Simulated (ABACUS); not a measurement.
Crystal: Cu.

```
Cu
1.0
     0.00000    1.80750    1.80750
     1.80750    0.00000    1.80750
     1.80750    1.80750    0.00000
Cu
1
Direct
  0.00000 0.00000 0.00000
```

Program: ABACUS 3.10.1. Alike in all runs: task single point; potentials or basis SG15 ONCV 1.2 PBE, plane waves; no spin polarisation; cell as given; smearing fermi-dirac 0.05 eV.

Problem. Order these runs on this cell by their pressure, lowest first.
A. level WC; k mesh 10 × 10 × 10; cutoff (eV) 1252; mesh quality not flagged
B. level r2SCAN; k mesh 8 × 8 × 8; cutoff (eV) 1442; mesh quality coarse
C. level TASK; k mesh 8 × 8 × 8; cutoff (eV) 1442; mesh quality coarse

Solution. A (-6.1 GPa), B (-4.2 GPa), C (584.4 GPa).

Caveats: some runs use coarse meshes; the potentials were made for another functional, which shifts forces and pressure; the pressure on the cell as given is tens of GPa (some runs).

Run times: 3 timed runs behind this took 5.5 to 11 s of wall time each, on 4 MPI ranks of Intel Xeon Platinum 8488C (Sapphire Rapids) or Intel Xeon Platinum 8559C (Emerald Rapids). The hosts were shared with other jobs, which can slow a run.
